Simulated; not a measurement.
The system is ZrO2.

```xyz
12
Lattice="6.6350 -1.9928 0.0000 6.6350 1.9928 0.0000 -2.0764 0.0000 6.7444" Properties=species:S:1:pos:R:3 pbc="T T T"
Zr   10.2928    0.0000    5.3162
Zr   10.2717    0.0000    1.4301
Zr    0.9219    0.0000    5.3142
Zr    0.9009    0.0000    1.4281
O    12.2341    0.0000    0.8221
O     3.0812    0.0000    5.3331
O    10.5184    0.0000    3.3415
O     8.0434    0.0000    5.7599
O     3.1503    0.0000    0.9845
O     0.6752    0.0000    3.4028
O     8.1124    0.0000    1.4113
O    -1.0404    0.0000    5.9223
```

The cell comes from a database or a generator and needn't be the stable form of this composition.

Base run:

```yaml
Program: an electronic-structure code
Functional: r2SCAN
Potentials_or_basis: built-in PAW
Cutoff: "500 eV (not typed: the program's choice for these potentials)"
k_mesh: 5 × 5 × 3
Occupations: fermi-dirac, width 0.05 eV
Spin: no spin polarisation
Hubbard_terms: Zr d U = 3 eV
```

Its results: band gap on the k mesh 5.49 eV, indirect (least direct gap 5.75 eV); pressure 2.7 GPa; largest force 0.128 eV/Å.

Task: The run is repeated on the same cell with these changes: hubbard terms from Zr d U = 3 eV to Zr d U = 6 eV. What comes out?

Result: Band gap on the k mesh 5.66 eV, indirect (least direct gap 5.87 eV); pressure 5.9 GPa; largest force 0.271 eV/Å.

Caveats: odd divisions of the mesh miss points on the zone boundary, where band edges often lie, so the gap on the mesh can be too wide; the PAW data sets come from PBE, with cores solved anew for the run's functional, which leaves a small shift of forces and pressure.

A k mesh can miss the band edges.

Timing: of two timed runs behind this (r2SCAN+U single point; inputs of 12 atoms), the shorter took 15 s of wall time and the longer 16 s, on 4 threads of Arm Neoverse V1. Launch command: `dft run input.yaml --threads 4 --pin off --max-ram 11264MiB --backend cpu --events-out ev --progress --plain --runs-dir out`. The hosts were shared, so the times are rough. The program was a development build.
